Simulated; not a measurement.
**LaF3: a trial structure relaxed**

The task: take a trial cell of LaF3 to zero force and stress.

Method: DFT PBE, scalar-relativistic, plane waves, PAW.

## (1) Starting point

Symmetry: Fm-3m, No. 225, cubic system. Conventional cell: a = 5.863 Å, b = 5.863 Å, c = 5.863 Å, α = 90.00°, β = 90.00°, γ = 90.00°. La (site symmetry m-3m) is surrounded by 8 F at 2.54 Å. Around F (site symmetry m-3m) lie 8 F at 2.54 Å. Around F (site symmetry -43m) lie 4 La at 2.54 Å and 4 F at 2.54 Å.

Coordinates:

```
CELL_PARAMETERS angstrom
0.00000 2.93164 2.93164
2.93164 0.00000 2.93164
2.93164 2.93164 0.00000
ATOMIC_POSITIONS crystal
La 0.00000 0.00000 0.00000
F 0.50000 0.50000 0.50000
F 0.25000 0.25000 0.25000
F 0.75000 0.75000 0.75000
```

The start is a polymorph listed in a database, not an invented cell.

## (2) A first look at the guess

The input, input.yaml:

```yaml
crystal:
  lattice:
    - [0.0, 2.931638, 2.931638]
    - [2.931638, 0.0, 2.931638]
    - [2.931638, 2.931638, 0.0]
  atoms:
    - { symbol: La, position: [0.0, 0.0, 0.0] }
    - { symbol: F, position: [0.5, 0.5, 0.5] }
    - { symbol: F, position: [0.25, 0.25, 0.25] }
    - { symbol: F, position: [0.75, 0.75, 0.75] }
basis:
  ecutwfc: 420
kpoints:
  mp_grid: { grid: [6, 6, 6] }
hamiltonian:
  xc: pbe
scf:
  occupations: { method: gaussian, width: 0.1 }
  lower_state_search: "off"
output:
  forces: true
  stress: true
  eigenvalues: true
```

The run is started by

```bash
> dft run input.yaml --threads 1 --pin off --max-ram 2560MiB --backend cpu --events-out ev --progress --plain --runs-dir out
```

The session goes on with these runs: final relaxation.

Before running it: what results should come out? Wanted: conventional cell; volume; energy over the elements; gap on the mesh.

**Answer**, as computed:

```
                                                              quantity                                                                      value
                                symmetry at the end (tolerance 0.02 Å)                                                space group Fm-3m (No. 225)
                                                     conventional cell  a = 5.868 Å, b = 5.868 Å, c = 5.868 Å, α = 90.00°, β = 90.00°, γ = 90.00°
                                                                volume                                                              12.63 Å³/atom
energy over the elements (uncorrected; H, N, O, F and Cl as molecules)                                                              -3.96 eV/atom
                                                       gap on the mesh                                                                    4.91 eV
```

What this shows: The space group Fm-3m (No. 225) is kept, at nearly the size of the first guess. It lies below the elements, which doesn't yet make it stable: competing phases were not computed in this session. No finished test with a distortion of lower symmetry is shown, so the end may be a saddle point. Spin-orbit coupling is left out, which matters for the bands of La.

Wall-clock times with 4 atoms in the input, where recorded: PBE single point, 0.94 s; PBE cell relaxation, 5.7 s. They ran on one thread of Intel Xeon 6975P-C (Granite Rapids). This isn't a like-for-like benchmark. The hosts were shared, and the program was a development build.
